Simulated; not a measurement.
# TiNi: levels along high-symmetry lines

```xyz
2
Lattice="2.9881 0.0000 0.0000 0.0000 2.9881 0.0000 0.0000 0.0000 2.9881" Properties=species:S:1:pos:R:3 pbc="T T T"
Ti    1.4940    1.4940    1.4940
Ni    0.0000    0.0000    0.0000
```

Atoms are numbered in the order listed.

The cell is the one relaxed in the Materials Project (mp-571), not relaxed further here; entries there can be hypothetical.

Spin polarisation is left out, and whether a magnetic state lies lower isn't shown here.

These are results of DFT, r2SCAN, all-electron LAPW, scalar-relativistic, not measurements.

Sampling and basis: a Γ-centred 14×14×14 k mesh, Fermi–Dirac smearing of 0.05 eV, basis error target 1 meV/atom, no spin polarisation.

Points in fractions of the reciprocal vectors of this cell: Γ (0, 0, 0), X (0, 0.5, 0), M (0.5, 0.5, 0), R (0.5, 0.5, 0.5). The path joins them by straight lines in the order Γ–X–M–Γ–R–X–R–M; legs that retrace an earlier one aren't tabulated. Energies are in eV from the Fermi level.

Q: Metal or insulator at this level of theory?

A: No gap opens: metallic or semimetallic.

Q: Tabulate bands 12 to 17, counted from the lowest band of the run, along the path.

A: 
```tsv
k (1/Å)	point	band 12	band 13	band 14	band 15	band 16	band 17
0.00	Γ	-2.06	-2.06	-2.06	0.54	0.54	2.71
0.26		-2.09	-2.09	-2.02	0.41	0.58	2.32
0.53		-2.14	-2.14	-1.92	0.04	0.51	1.55
0.79		-2.18	-2.18	-1.80	-0.43	-0.11	0.92
1.05	X	-2.19	-2.19	-1.75	-0.69	-0.63	0.68
1.31		-2.30	-2.19	-1.99	-0.74	-0.33	0.85
1.58		-2.54	-2.42	-1.67	-0.88	0.38	1.02
1.84		-2.75	-1.81	-0.90	-0.54	0.75	0.95
2.10	M	-2.87	-1.31	-0.74	0.29	0.29	1.02
2.47		-2.58	-2.03	-1.71	-0.05	0.53	0.95
2.85		-2.46	-2.31	-2.03	0.22	0.59	0.72
3.22		-2.18	-2.13	-1.95	0.40	0.55	1.91
3.59	Γ	-2.06	-2.06	-2.06	0.54	0.54	2.71
4.04		-2.22	-2.22	-1.93	0.48	0.48	1.55
4.50		-2.67	-2.63	-2.63	0.41	0.41	1.53
4.96		-2.94	-2.48	-2.48	-0.66	-0.66	2.54
5.41	R	-2.32	-2.32	-2.32	-1.28	-1.28	3.33
5.78		-2.66	-2.61	-1.93	-1.13	-0.76	2.57
6.15		-2.83	-2.60	-1.73	-0.95	0.03	1.21
6.53		-2.50	-2.15	-2.07	-0.78	-0.04	0.53
6.90	X	-2.19	-2.19	-1.75	-0.69	-0.63	0.68
8.38	R	-2.32	-2.32	-2.32	-1.28	-1.28	3.33
8.65		-2.92	-2.04	-2.04	-1.29	-1.01	2.80
8.91		-2.96	-1.34	-1.34	-1.30	-0.80	1.87
9.17		-2.90	-1.31	-0.75	-0.38	-0.38	1.23
9.44	M	-2.87	-1.31	-0.74	0.29	0.29	1.02
```

Run time: the run behind this (2 atoms in its input) needed 19 s of wall time on one thread (processor not recorded). Command: `dft run input.yaml --threads 1 --pin off --max-ram 2048MiB --backend cpu --events-out ev --progress --plain --runs-dir out`. The program was a development build.
